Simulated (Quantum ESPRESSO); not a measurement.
TbO2: energy-loss spectrum with PBE

TbO2:

```
Tb O
1.0
     0.00000    2.61000    2.61000
     2.61000    0.00000    2.61000
     2.61000    2.61000    0.00000
Tb O
1 2
Direct
  0.00000 0.00000 0.00000
  0.75000 0.75000 0.75000
  0.25000 0.25000 0.25000
```

```json
{"Program": "Quantum ESPRESSO 7.5", "Task": "energy-loss spectrum", "Functional": "PBE", "Potentials or basis": "PseudoDojo 0.4 SR PBE 3plus", "Cutoff": "1225 eV", "Density cutoff": "4898 eV", "k mesh": "8 × 8 × 8", "Occupations": "cold, width 0.136 eV", "Spin": "no spin polarisation", "Iterations": "200", "Mixing beta": "0.5", "Most SCF iterations": "120", "SCF threshold": "6e-10 Ry", "Diagonalization": "paro"}
```

```json
{
 "Band gap on the k mesh": "none (metal or under the smearing width)",
 "Peak of the energy-loss function": "39.4 eV"
}
```

Levels at points of the mesh, in eV from the Fermi level:
```
             k point  band 10  band 11  band 12  band 13  band 14  band 15
  (0.00, 0.00, 0.00)     0.11     0.11     0.11     6.91     6.91     7.39
 (0.00, 0.00, -0.50)    -1.33    -0.60    -0.60     7.68     7.68     9.93
(0.00, -0.50, -0.50)    -0.62    -0.62     0.44     6.25     9.01     9.38
```

Energy-loss function at q = [0.03536, 0.03536, 0.0] (Å⁻¹, cartesian):
```json
{"energy (eV)": "0.0", "loss": "0.000"}
{"energy (eV)": "1.8", "loss": "0.002"}
{"energy (eV)": "3.4", "loss": "0.003"}
{"energy (eV)": "5.2", "loss": "0.005"}
{"energy (eV)": "7.0", "loss": "0.010"}
{"energy (eV)": "8.6", "loss": "0.019"}
{"energy (eV)": "10.4", "loss": "0.172"}
{"energy (eV)": "12.2", "loss": "0.390"}
{"energy (eV)": "13.8", "loss": "0.491"}
{"energy (eV)": "15.6", "loss": "0.565"}
{"energy (eV)": "17.4", "loss": "0.613"}
{"energy (eV)": "19.0", "loss": "0.638"}
{"energy (eV)": "20.8", "loss": "0.648"}
{"energy (eV)": "22.4", "loss": "0.647"}
{"energy (eV)": "24.2", "loss": "0.638"}
{"energy (eV)": "26.0", "loss": "0.630"}
{"energy (eV)": "27.6", "loss": "0.631"}
{"energy (eV)": "29.4", "loss": "0.648"}
{"energy (eV)": "31.2", "loss": "0.690"}
{"energy (eV)": "32.8", "loss": "0.756"}
{"energy (eV)": "34.6", "loss": "0.868"}
{"energy (eV)": "36.4", "loss": "1.008"}
{"energy (eV)": "38.0", "loss": "1.115"}
{"energy (eV)": "39.8", "loss": "1.149"}
```

It took 28 min on 1 thread of Arm Neoverse V1, on a shared host, peak memory 1.8 GiB.

Caveat: the wave vector is under the mesh spacing, so the intraband response is poorly sampled; the Lanczos chain is short for so many electrons, so humps in the spectrum may be artefacts; the 4f electrons are frozen in the core as for a trivalent ion, so they carry no moment and show no levels; an odd number of electrons without spin polarisation forces a metal; a magnetic or distorted state may lie lower; the run has no spin polarisation. Spin-orbit coupling is left out, which matters for the levels of Tb.
